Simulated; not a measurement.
# NiO2: the effect of functional

The system is NiO2.

```
CELL_PARAMETERS angstrom
2.45384 -1.41637 0.00000
2.45384 1.41637 0.00000
-1.61797 0.00000 4.55528
ATOMIC_POSITIONS crystal
Ni 0.00000 0.00000 0.00000
O 0.26200 0.26200 0.76900
O 0.73800 0.73800 0.23100
```

The cell isn't the ideal one: volume scaled by 1.02.

Alike in all runs:

- Program: an electronic-structure code
- Task: single point
- Potentials or basis: all-electron LAPW, scalar-relativistic
- Cutoff: 411 eV (chosen from the basis error)
- Basis error allowed: 0.002 eV/atom
- k mesh: 11 × 11 × 6
- Occupations: fermi-dirac, width 0.05 eV
- Spin: collinear spin, ferromagnetic start
- Starting moments: [1.0, 0.0, 0.0] μB

```csv
functional,gap on the mesh (eV),pressure (GPa),largest force (eV/Å)
LDA,0.60,-26.2,2.60
PBEsol,?,?,?
r2SCAN,1.12,-21.1,2.39
```

Task: What does the run with functional PBEsol give?

Result: gap on the mesh 0.66 eV; pressure -20.0 GPa; largest force 2.29 eV/Å.

Caveats: an odd mesh through Γ misses points on the zone boundary, where band edges often lie; forces of over 1 eV/Å show positions far from the minimum, so gaps and moduli don't describe the material at rest; the starting moments weren't kept.

Wall-clock times with 3 atoms in the input: LDA single point, 58 s; PBEsol single point, 61 s; r2SCAN single point, 96 s. They ran on 4 threads of Intel Xeon at 2.7 GHz. Each time covers all that its run computed. The hosts were shared with other jobs. The program was a development build.
